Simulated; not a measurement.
**Gradients around a point defect in AlP with Se replacing P**

Defect: Se replacing P, cell charge +1, 54 atoms; a supercell of AlP (zinc blende type, F-43m) built from a COD entry, with the ions relaxed around the defect (PBE).

Space group F-43m (No. 216); a = 16.3530 Å.

| site | Wyckoff | site symmetry | x | y | z |
| --- | --- | --- | --- | --- | --- |
| Al1 | 16e | .3m | 0.4116 | 0.0884 | 0.4116 |
| Al3 | 24g | 2.mm | 0.7500 | 0.0840 | 0.7500 |
| Al5 | 48h | ..m | 0.7510 | 0.9168 | 0.5832 |
| Al14 | 4d | -43m | 0.7500 | 0.7500 | 0.7500 |
| Al18 | 16e | .3m | 0.0832 | 0.5832 | 0.9168 |
| Se | 4a | -43m | 0.5000 | 0.0000 | 0.5000 |
| P29 | 48h | ..m | 0.6672 | 0.9990 | 0.6672 |
| P32 | 16e | .3m | 0.8332 | 0.8332 | 0.6668 |
| P36 | 16e | .3m | 0.1665 | 0.6665 | 0.8335 |
| P42 | 24f | 2.mm | 0.0000 | 0.6663 | 0.0000 |

One atom of each set is listed; the run and its k-mesh use a cell of 54 atoms with edges of 11.56, 11.56, 11.56 Å.

The numbers come from a DFT calculation (PBE, plane waves and PAW, scalar-relativistic, 420 eV cutoff, Γ-centred 2×2×2 k-points, Fermi–Dirac smearing 0.01 eV, cell charge +1).

C_Q = eQV_zz/h, which is 24.18 MHz for Q = 1 b and V_zz = 10²¹ V/m²; η = (V_xx − V_yy)/V_zz.

Moments used: Q(27Al) = 146.6 mb. A dash for C_Q marks nuclei without such a moment.

**Question.** List the sites by distance from the defect with their parameters.

**Answer.** The run is not spin-polarised.

| site | atoms alike | distance (Å) | V_zz (10²¹ V/m²) | η | C_Q (MHz) |
| --- | --- | --- | --- | --- | --- |
| Se | 1 | 0.00 | 0.00 | – | – |
| Al1 | 4 | 2.50 | 3.59 | 0.00 | 12.7 |
| P29 | 12 | 3.87 | 0.56 | 0.59 | – |
| Al5 | 12 | 4.53 | -0.26 | 0.81 | -0.937 |
| P42 | 6 | 5.46 | 0.071 | 0.89 | – |
| Al3 | 6 | 5.94 | 0.26 | 0.69 | 0.932 |
| P32 | 4 | 6.68 | -0.092 | 0.00 | – |
| P36 | 4 | 6.68 | -0.12 | 0.00 | – |
| Al14 | 1 | 7.08 | 0.00 | – | 0 |
| Al18 | 4 | 7.08 | 0.054 | 0.00 | 0.192 |

In the pure host every site is cubic and has no gradient, so all of these come from the defect and its images.

The impurity has 4 Al at 2.50 Å.

The defect repeats with the cell of 54 atoms, so it feels its images. Al3, P32, P36, Al14 and Al18 lie about as near to a second image as to the first, so V_zz and η there (zeros too) aren't those beside a lone defect. The relaxation keeps the site symmetry -43m of the start, so the impurity can't leave its site; a start off the site could end lower. A uniform background compensates the cell's charge. Where η is near 1 the sign of V_zz means little.

The relaxation (4 steps) took 90 s of wall time (90 s of CPU time) and 1.8 GiB at its peak, on 1 thread of Intel Xeon Platinum 8488C (Sapphire Rapids) (x86_64; 4 cores open to the job, memory cap 3.0 GiB, no GPU), a shared host with a load of 0.2 a core.
